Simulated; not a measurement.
The cell is ZnCdSeS (P3m1) from a database of computed structures; cell and atoms were relaxed with r2SCAN. The symmetry is P3m1 (No. 156, trigonal); a = 4.043 Å, c = 6.773 Å in the conventional setting, 23.97 Å³ an atom. Zn is surrounded by 3 S at 2.43 Å and 1 Se at 2.45 Å; Cd is surrounded by 1 S at 2.53 Å and 3 Se at 2.59 Å; Se is surrounded by 1 Zn at 2.45 Å and 3 Cd at 2.59 Å; S is surrounded by 3 Zn at 2.43 Å and 1 Cd at 2.53 Å.

```cif
data_structure
_symmetry_space_group_name_H-M 'P3m1'
_symmetry_Int_Tables_number 156
_cell_length_a 4.0429
_cell_length_b 4.0429
_cell_length_c 6.7730
_cell_angle_alpha 90.000
_cell_angle_beta 90.000
_cell_angle_gamma 120.000
_cell_volume 95.88
loop_
_atom_site_label
_atom_site_type_symbol
_atom_site_symmetry_multiplicity
_atom_site_Wyckoff_symbol
_atom_site_fract_x
_atom_site_fract_y
_atom_site_fract_z
_atom_site_occupancy
Zn1 Zn 1 b 0.33333 0.66667 0.99046 1
Cd1 Cd 1 a 0.00000 0.00000 0.51828 1
Se1 Se 1 b 0.33333 0.66667 0.35146 1
S1 S 1 a 0.00000 0.00000 0.89180 1
```

The questions ask for values computed with an electronic-structure code on this geometry. The values are computed, non-magnetic, and not measurements.

**Question.** What gap does LDA give, and where are the band edges?

**Answer.** The LDA gap is direct at Γ: 0.42 eV.

**Question.** What does PBE+SOC give for the gap (12×12×4 mesh)?

**Answer.** With PBE+SOC the gap is 0.55 eV and direct, at Γ. Spin-orbit coupling itself accounts for -0.12 eV. The gap differs by +0.13 eV from LDA's.

**Question.** Estimate the gap with r2SCAN on 12×12×4.

**Answer.** The r2SCAN gap is direct at Γ: 1.15 eV. The gap differs by +0.73 eV from LDA's.

**Question.** Order these levels by the gap that they give, smallest first.
A. r2SCAN
B. LDA
C. HSE06
D. PBE
E. PBE0

**Answer.** B (0.42 eV), D (0.66 eV), A (1.15 eV), C (1.66 eV), E (2.29 eV).

**Question.** What are ε∞ and the Born charges with PBE?

**Answer.** The clamped-ion dielectric constant comes out as 6.8 along x and y, 7.0 along z. Born charges, averaged over directions: Zn +2.12, Cd +2.11, Se -2.00, S -2.23 e. The program warns that the response isn't settled on this k mesh.

Only the levels marked +SOC include spin-orbit coupling.

The meshes of the hybrids are coarse, so their gaps aren't converged to the digits shown.

Run times: 9 timed runs behind this (inputs of 4 atoms) needed 14 s to 4.2 min of wall time each (median 60 s), on 2 threads of Arm Neoverse V1. Of these: LDA single point, 14 s; PBE band structure, 18 s; PBE relaxation, 19 s; r2SCAN relaxation, 60 s; PBE0 single point, 3.8 min; HSE06 single point, 3.8 min. Launch command: `dft run input.yaml --threads 2 --pin off --max-ram 2211MiB --backend cpu --events-out ev --progress --plain --runs-dir out`. This isn't a like-for-like benchmark. The hosts were shared, and the program was a development build.
